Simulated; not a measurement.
Runs of the program on CsBr. It takes space group Pm-3m (No. 221, cubic). Conventional cell: a = 4.326 Å, b = 4.326 Å, c = 4.326 Å, α = 90.00°, β = 90.00°, γ = 90.00°. Cs (site symmetry m-3m) has 8 Br at 3.75 Å as nearest neighbours. Br (site symmetry m-3m) has 8 Cs at 3.75 Å as nearest neighbours. The cell comes from a database or a generator and needn't be the stable form of this composition.

| potentials or basis | cutoff (eV) | basis error allowed | gap on the mesh (eV) | pressure (GPa) |
| --- | --- | --- | --- | --- |
| all-electron PAW datasets made for the crystal | 200 | - | 4.23 | -0.8 |
| all-electron LAPW, scalar-relativistic | 100 | 0.001 eV/atom | 4.23 | -0.8 |
| all-electron LAPW, inner shells corrected to Dirac's equation | 100 | 0.001 eV/atom | 4.23 | -0.8 |
| all-electron LAPW, non-relativistic | 100 | 0.001 eV/atom | (a) | -0.6 |

Alike in all rows: task band structure; level PBEsol; no spin polarisation; cell as given; k mesh 6 × 6 × 6; smearing fermi-dirac 0.05 eV.

Q: Fill in the values left out.

A: (a) 4.65.

Caveats: spin-orbit coupling is left out, which moves the levels of the heavy elements; relativity is left out, which matters for the heavier elements (some runs).

A k mesh can miss the band edges, and the runs leave out spin-orbit coupling on Br, Cs.

The runs don't all hold the same shells in valence.

Cost: 4 timed runs behind this (PBEsol band structure; inputs of 2 atoms) took 7.1 to 7.5 s of wall time each, on one thread of Arm Neoverse V1. Launch command: `dft run input.yaml --threads 1 --pin off --max-ram 3072MiB --backend cpu --events-out ev --progress --plain --runs-dir out`. The hosts were shared with other jobs. The program was a development build.
